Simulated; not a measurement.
Al2O3: S on an O site

Level of theory: PBE, no spin polarisation, scalar-relativistic; plane waves to 420 eV (PAW set soft_2), k-mesh 2×2×2 shifted by half a step.

The relaxed host crystal (Kohn–Sham gap 5.85 eV):

```yaml
crystal:
  lattice:
    - [2.40430, 1.38812, 4.37491]
    - [-2.40430, 1.38812, 4.37491]
    - [0.00000, -2.77625, 4.37491]
  atoms:
    - { symbol: Al, position: [0.14787, 0.14787, 0.14787] }
    - { symbol: Al, position: [0.35213, 0.35213, 0.35213] }
    - { symbol: Al, position: [0.64787, 0.64787, 0.64787] }
    - { symbol: Al, position: [0.85213, 0.85213, 0.85213] }
    - { symbol: O, position: [0.94384, 0.55616, 0.25000] }
    - { symbol: O, position: [0.44384, 0.75000, 0.05616] }
    - { symbol: O, position: [0.55616, 0.25000, 0.94384] }
    - { symbol: O, position: [0.25000, 0.94384, 0.55616] }
    - { symbol: O, position: [0.75000, 0.05616, 0.44384] }
    - { symbol: O, position: [0.05616, 0.44384, 0.75000] }
```

Supercell of 40 atoms, rows of the matrix [[-1,1,1],[1,-1,1],[1,1,-1]] times the cell vectors; S on an O site at (0.944, 0.556, 0.250) in fractions of the cell above. Atoms are relaxed at the host's cell.

How does the lattice relax around the defect, and where do the electrons go?

Distances from the S atom (Å), by shell of the perfect crystal:

| shell | perfect crystal | relaxed, charge 0 |
| --- | --- | --- |
| 2 Al | 1.87 | 2.09 |
| 2 Al | 1.99 | 2.18 |
| 2 O | 2.55 | 2.70 |
| 2 O | 2.65 | 2.74 |

```
charge  gap of the cell on the mesh (eV)           carriers
     0                              6.03  none in the bands
```

On this mesh the host's own supercell has a gap of 6.95 eV.

Formation energy of the neutral defect: 6.63 eV, taking atoms from and to the elements' standard states (no corrections for gases), so it belongs to those chemical potentials alone.

Caveats: semilocal functionals make gaps too small, which shifts levels too; small supercell, so energies and levels can be off by tenths of an eV; the atoms kept the symmetry of the start, so a distorted state could lie lower.

Sulfur replaces oxygen isovalently, so the neutral cell has neither electrons nor holes in the bands. The main effect is one of size: the sulfide ion is much larger than the oxide ion and pushes all the listed neighbours outward, the Al atoms more than the O atoms. Even so, the relaxed Al–S distances of 2.09 and 2.18 Å remain short for such bonds, which suggests that the stiff oxide lattice keeps the sulfur under compression. This strain, together with the exchange of strong Al–O bonds for weaker Al–S ones, probably accounts for most of the 6.63 eV formation energy. Oxygen-poor conditions would lower that cost.

On the same mesh the gap falls from 6.95 to 6.03 eV. The likely reason is that S 3p electrons are less tightly bound than O 2p electrons, which would place filled sulfur-derived states above the oxide valence band. The gap alone, however, cannot show whether the narrowing comes from the valence or the conduction side.

Run times: 4 of the runs behind this (inputs of 10 to 40 atoms) took 1.2 to 25 s of wall time each, on 8 threads of Arm Neoverse V2. Among them: PBE single point (40 atoms), 1.2 s; PBE cell relaxation (10 atoms), 3.4 s; PBE relaxation (40 atoms), 25 s. Launch command: `dft run input.yaml --threads 8 --pin off --max-ram 16384MiB --backend cpu --events-out ev --progress --plain --runs-dir out`. The times give a sense of scale, and aren't a controlled comparison. The machines were shared, and the program was a development build.
